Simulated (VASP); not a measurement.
Crystal: TiClO.

```
Ti Cl O
1.0
     3.38000    0.00000    0.00000
     0.00000    3.79000    0.00000
     0.00000    0.00000    8.03000
Ti Cl O
2 2 2
Direct
  0.50000 0.00000 0.87800
  0.00000 0.50000 0.12200
  0.00000 0.00000 0.68000
  0.50000 0.50000 0.32000
  0.00000 0.00000 0.06500
  0.50000 0.50000 0.93500
```

```yaml
Program: VASP 6.6.1
Task: single point
Functional: PBEsol
Potentials_or_basis: VASP PAW PBE potentials, release 64 (Ti_sv, Cl, O)
Cutoff: 520 eV
k_mesh: 8 × 7 × 4
Occupations: fermi-dirac, width 0.05 eV
Spin: no spin polarisation
```

On this cell: pressure -1.6 GPa; largest force 1.827 eV/Å; band gap on the k mesh none (metal or under the smearing width).

The same run follows on a disturbed copy (atoms moved at random, drawn with an rms of 0.05 Å):

```
Ti Cl O
1.0
     3.38000    0.00000    0.00000
     0.00000    3.79000    0.00000
     0.00000    0.00000    8.03000
Ti Cl O
2 2 2
Direct
  0.50134 0.00526 0.87744
  0.00909 0.50458 0.11888
  0.98284 0.00366 0.68538
  0.50284 0.49749 0.32102
  0.99720 0.00608 0.06204
  0.49276 0.50543 0.93721
```

Q: What changes?

A: The energy (extrapolated to zero smearing) moves by +5.1 meV/atom; pressure -0.7 GPa; largest force 2.444 eV/Å; band gap on the k mesh none (metal or under the smearing width).

Forces on the atoms (eV/Å):
```
Ti  -0.492  0.005  2.394
Ti  -0.162  0.043 -1.396
Cl   0.535  0.000 -1.701
Cl   0.065  0.023  0.726
O   -0.037 -0.071 -0.154
O    0.090 -0.001  0.131
```

Stress tensor (GPa, compression positive):
```
-3.66  0.00 -1.39
 0.00 -2.22  0.08
-1.39  0.08  3.67
```

Caveats: the PAW data sets were made with another functional, which shifts forces and pressure a little; the cell's inner coordinates are idealised or old, which leaves forces on the atoms; semilocal functionals often make such compounds metallic where correlation or magnetic order opens a gap, which also shifts bond lengths; this functional lacks dispersion, which binds the layers, so the pressure and a relaxed spacing across them are unreliable (some runs).

Of two timed runs behind this (PBEsol single point; inputs of 6 atoms), the shorter needed 2 min of wall time and the longer 3.4 min, on 2 MPI ranks of Intel Xeon Platinum 8488C (Sapphire Rapids). Launch command: `mpirun -np 2 vasp_std > vasp.out`. The hosts were shared with other jobs.
